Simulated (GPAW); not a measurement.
Crystal: MgO.

```
CELL_PARAMETERS angstrom
0.00000 2.09700 2.09700
2.09700 0.00000 2.09700
2.09700 2.09700 0.00000
ATOMIC_POSITIONS crystal
Mg 0.00000 0.00000 0.00000
O 0.50000 0.50000 0.50000
```

The cell is a database's computed one.

| Item | Value |
| --- | --- |
| Program | GPAW 26.7.0 |
| Task | relaxation of cell and atoms |
| Functional | LDA |
| Potentials or basis | the program's PAW data sets (release 1.2.1) made for this functional |
| Cutoff | 800 eV |
| Basis | pw |
| k mesh | 11 × 11 × 11 |
| Occupations | fermi-dirac, width 0.05 eV |
| Spin | no spin polarisation |

At the start: pressure -3.7 GPa; volume 9.22 Å³/atom.

Q: How do energy, volume and symmetry change on relaxing?

A: Over 10 steps the energy falls by 2.2 meV/atom and the volume is 9.00 Å³/atom (-2.4 %); space group Fm-3m (No. 225, to 0.05 Å).

Step by step:
```tsv
step	energy change (eV)	largest force (eV/Å)	pressure (GPa)	volume (Å³)
1	0.0000	0.0000	-3.69	18.44
2	-0.0012	0.0000	-3.19	18.38
3	-0.0029	0.0000	-2.23	18.28
4	-0.0042	0.0000	-0.92	18.13
5	-0.0043	0.0000	0.56	17.98
6	-0.0043	0.0000	0.54	17.98
7	-0.0043	0.0000	0.50	17.98
8	-0.0043	0.0000	0.44	17.99
9	-0.0043	0.0000	0.36	18.00
10	-0.0043	0.0000	0.28	18.01
```

Final structure:
```
Mg O
1.0
     0.00000    2.08033    2.08033
     2.08033    0.00000    2.08033
     2.08033    2.08033    0.00000
Mg O
1 1
Direct
  0.00000 0.00000 0.00000
  0.50000 0.50000 0.50000
```

Caveat: the real-space grid changes only in steps as the cell moves.

Cost: the LDA cell relaxation behind this (2 atoms in its input) needed 48 s of wall time on one thread of Intel Xeon 6975P-C (Granite Rapids). The host was shared with other jobs.
